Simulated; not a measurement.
# InTe: the cost of one run

Method: DFT PBE, scalar-relativistic, plane waves, PAW.

1 further run of the same task is left out (set aside as unsound or not needed).

### 1 The structure to begin with

It takes space group Fm-3m (No. 225, cubic). Conventional cell: a = 6.287 Å, b = 6.287 Å, c = 6.287 Å, α = 90.00°, β = 90.00°, γ = 90.00°. In (site symmetry m-3m) has 6 Te at 3.14 Å as nearest neighbours. Te (site symmetry m-3m) is surrounded by 6 In at 3.14 Å.

As a file:

```
CELL_PARAMETERS angstrom
0.00000 3.14338 3.14338
3.14338 0.00000 3.14338
3.14338 3.14338 0.00000
ATOMIC_POSITIONS crystal
In 0.00000 0.00000 0.00000
Te 0.50000 0.50000 0.50000
```

It is the result of an earlier relaxation at this level (volume 31.06 Å³/atom; gap on the mesh: none (metal)).

### 2 The cell under PBEsol

Contents of input.yaml:

```yaml
crystal:
  lattice:
    - [0.0, 3.1433782211, 3.1433782211]
    - [3.1433782211, 0.0, 3.1433782211]
    - [3.1433782211, 3.1433782211, 0.0]
  atoms:
    - { symbol: In, position: [0.0, 0.0, 0.0] }
    - { symbol: Te, position: [0.5, 0.5, 0.5] }
basis:
  ecutwfc: 420
kpoints:
  mp_grid: { grid: [12, 12, 12] }
hamiltonian:
  xc: pbesol
scf:
  occupations: { method: gaussian, width: 0.1 }
output:
  forces: true
  stress: true
  eigenvalues: true
  write_density: true
  write_potential: true
  elf: true
  volumetric_format: npy
relax:
  adjacent_minimum: "off"
  f_tol: 0.005
  max_steps: 50
  cell: { stress_tol: 0.05 }
```

Launch:

```
$ dft run input.yaml --threads 1 --pin off --max-ram 2560MiB --backend cpu --events-out ev --progress --plain --runs-dir out
```

Q: Estimate wall time and peak memory on 1 thread of Intel Xeon Platinum 8259CL at 2.50GHz (Skylake/Cascade Lake), shared host.

About 28 s, with a peak of 0.46 GiB.
